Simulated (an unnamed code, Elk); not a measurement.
# Rb by two all-electron programs

```xyz
1
Lattice="-2.8060 2.8060 2.8060 2.8060 -2.8060 2.8060 2.8060 2.8060 -2.8060" Properties=species:S:1:pos:R:3 pbc="T T T"
Rb    0.0000    0.0000    0.0000
```

Structure: COD 9012874, as refined from experiment and not relaxed.

Levels of theory: DFT, PBE, all-electron LAPW, scalar-relativistic (unnamed code); DFT, PBE, all-electron APW+lo, Dirac cores, scalar-relativistic bands (Elk 11.2.3 with local patches).

For LAPW: a Γ-centred 8×8×8 k mesh, Fermi–Dirac smearing of 0.05 eV, basis error target 1 meV/atom, no spin polarisation. Elk uses a Γ-centred 8×8×8 k mesh, Fermi–Dirac smearing of 0.0544 eV, R·Kmax = 8 on the mean sphere radius, lmax = 10; local orbitals for empty d or f shells were added to the species files.

Levels are in eV from the Fermi level of each run, named by the unnamed code's filling and matched by band index.

Q: Give the gap or its absence and band levels at some symmetry points as each program finds them.

A: Gap: none: with an odd electron count and no spin polarisation the bands can't all be full, a metal in this set-up (spin order or a larger cell could open a gap).
```csv
quantity,unnamed code,Elk,difference
"third level below zero at P (0.250, 0.250, 0.250)",-13.000,-13.003,-0.003
"lowest empty level at P (0.250, 0.250, 0.250)",1.284,1.287,+0.003
"third level below zero at N (0.000, 0.000, 0.500)",-13.054,-13.056,-0.002
"highest filled level at N (0.000, 0.000, 0.500)",-12.948,-12.950,-0.002
"lowest empty level at N (0.000, 0.000, 0.500)",0.210,0.212,+0.002
"third empty level at N (0.000, 0.000, 0.500)",2.568,2.567,-0.001
"third level below zero at H (0.500, -0.500, 0.500)",-13.023,-13.026,-0.003
"lowest empty level at H (0.500, -0.500, 0.500)",1.216,1.217,+0.001
"third empty level at H (0.500, -0.500, 0.500)",3.302,3.306,+0.004
```

Q: How closely do the listed levels (all under 8 eV) agree, and where least?

A: On average within 2 meV; the largest difference is 4 meV, for the third empty level at H (0.500, -0.500, 0.500). Mesh, smearing or basis can differ between the runs, so the differences give a measure of numerical error and don't rank the programs.

Wall time: unnamed code, 1.7 s on one thread (processor not recorded). Time covers all that its run computed. Some hosts were shared, so times are rough. The unnamed code was a development build.
